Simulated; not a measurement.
**K$_{2}$NaMoF$_{6}$: do energies and stresses tell the same story?**

Method: DFT r2SCAN, scalar-relativistic, plane waves, PAW.

Settings: cutoff 500 eV, Γ-centred mesh 6×6×6 on the computed 10-atom cell, Gaussian smearing of 0.02 eV; collinear spin from starting moments 0 0 0 1.86 0 0 0 0 0 0 μB.

Relaxed cell: Fm-3m, a = 8.483 Å, b = 8.483 Å, c = 8.483 Å, α = 90.00°, β = 90.00°, γ = 90.00°, 10 atoms in the primitive cell. Whether it is the stable form of this composition wasn't checked.

Energies at zero smearing and pressures from the stress tensor, at volumes with shape and atoms relaxed:
| V (Å³/atom) | E − E(first) (meV/atom) | P (GPa) |
| --- | --- | --- |
| 14.346 | 0.00 | 3.52 |
| 14.803 | -7.20 | 1.57 |
| 15.261 | -9.34 | -0.03 |
| 15.719 | -7.32 | -1.34 |
| 16.177 | -1.91 | -2.41 |

Task: Check P = −dE/dV between neighbouring volumes, and get the bulk modulus from the pressures alone.

Result: With 1 eV/Å³ = 160.2 GPa:
```csv
middle V (Å³/atom),−ΔE/ΔV (GPa),mean P (GPa)
14.575,2.519,2.549
15.032,0.748,0.770
15.490,-0.704,-0.686
15.948,-1.893,-1.872
```

The two differ by 0.03 GPa at most. The mean of two end pressures misses the average over a step by about ΔV² P″/12, up to 0.03 GPa here; with that taken off 0.01 GPa remains. Around V = 15.261 Å³/atom, the two neighbours give B = −V ΔP/ΔV = 15.261 × 2.91 / 0.916 = 48.5 GPa, against B0 = 48.4 GPa from the Birch–Murnaghan fit of the energies.

The state reached may not be the lowest one.

Only this magnetic start was tried.

Run times: 6 of the runs behind this (inputs of 10 atoms) took 2.2 to 3.6 min of wall time each (median 2.5 min), on 2 threads (processor not recorded). Of these: r2SCAN relaxation (4 runs), 2.2 to 2.5 min each; r2SCAN cell relaxation, 3.2 min. Launch command: `dft run input.yaml --threads 2 --pin off --max-ram 5120MiB --backend cpu --events-out ev --progress --plain --runs-dir out`. The times give a sense of scale, and aren't a controlled comparison. The program was a development build.
